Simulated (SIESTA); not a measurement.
NbRu:

```xyz
2
Lattice="3.0000 0.0000 0.0000 0.0000 3.0000 0.0000 0.0000 0.0000 3.3800" Properties=species:S:1:pos:R:3 pbc="T T T"
Ru    1.5000    1.5000    1.6900
Nb    0.0000    0.0000    0.0000
```

Base run:

- Program: SIESTA 5.4.2
- Functional: PBEsol
- Potentials or basis: PseudoDojo 0.4 standard (PBEsol files)
- Basis: SZP (energy shift 0.003 Ry)
- Grid cutoff: 800 Ry
- Energy shift: 0.003 Ry
- k mesh: 9 × 9 × 8
- Occupations: fermi-dirac, width 0.05 eV
- Spin: no spin polarisation

Its results: band gap on the k mesh none (metal or under the smearing width); pressure 12.0 GPa.

Q: The run is repeated on the same cell with these changes: basis from SZP (energy shift 0.003 Ry) to TZP (energy shift 0.003 Ry; two zetas on semicore shells). What comes out?

A: Band gap on the k mesh none (metal or under the smearing width); pressure 7.1 GPa.

Caveats: the basis of atomic orbitals isn't converged, which shifts pressures, moduli and gaps.

Cost: of two timed runs behind this (PBEsol band structure; inputs of 2 atoms), the shorter took 83 s of wall time and the longer 3 min, on one thread of Arm Neoverse V1. Launch command: `siesta NbRu.fdf > NbRu.out 2>&1`. The hosts were shared with other jobs.
